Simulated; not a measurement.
## ScBO3: reading a single point

```
O B Sc
1.0
     2.34682    1.35494    5.02909
    -2.34682    1.35494    5.02909
     0.00000   -2.70988    5.02909
O B Sc
6 2 2
Direct
  0.96038 0.53962 0.25000
  0.25000 0.96038 0.53962
  0.53962 0.25000 0.96038
  0.03962 0.46038 0.75000
  0.75000 0.03962 0.46038
  0.46038 0.75000 0.03962
  0.25000 0.25000 0.25000
  0.75000 0.75000 0.75000
  0.00000 0.00000 0.00000
  0.50000 0.50000 0.50000
```

Level: r2SCAN, no spin polarisation; 500 eV; 7×7×7 Γ-centred mesh; fermi-dirac occupations (width 0.1 eV); the program, fixed geometry.

Q: Where is the largest force?

A: The largest is on O3 (and as large on other atoms): 0.51 eV/Å, components (0.25, 0.44, 0.00). It makes 180° with the line to a nearest neighbour, B7 at 1.36 Å, pointing away from it.

Q: Is there a gap, and of what kind?

A: The gap is 4.95 eV, direct at the points sampled. A semilocal functional usually gives too small a gap.

Q: What is the character of the valence top and the conduction bottom?

A: Within 0.7 eV of the edges, the states project mainly on O p (94 %) below the gap and on Sc d (93 %) above it.

Q: Is the cell too large or too small?

A: The pressure is 9.9 GPa (compression positive), so with the atoms held at these fractions the cell would first expand. The principal stresses 6.4, 11.7, 11.7 GPa differ, so its shape would change too.

Origin: a database entry at a rescaled volume.

Timing: the run behind this (10 atoms in its input) took 1.9 min of wall time on one thread of Arm Neoverse V2. The command was `dft run input.yaml --threads 1 --pin off --max-ram 2560MiB --backend cpu --events-out ev --progress --plain --runs-dir out`. The host was shared, so the time is rough. The program was a development build.
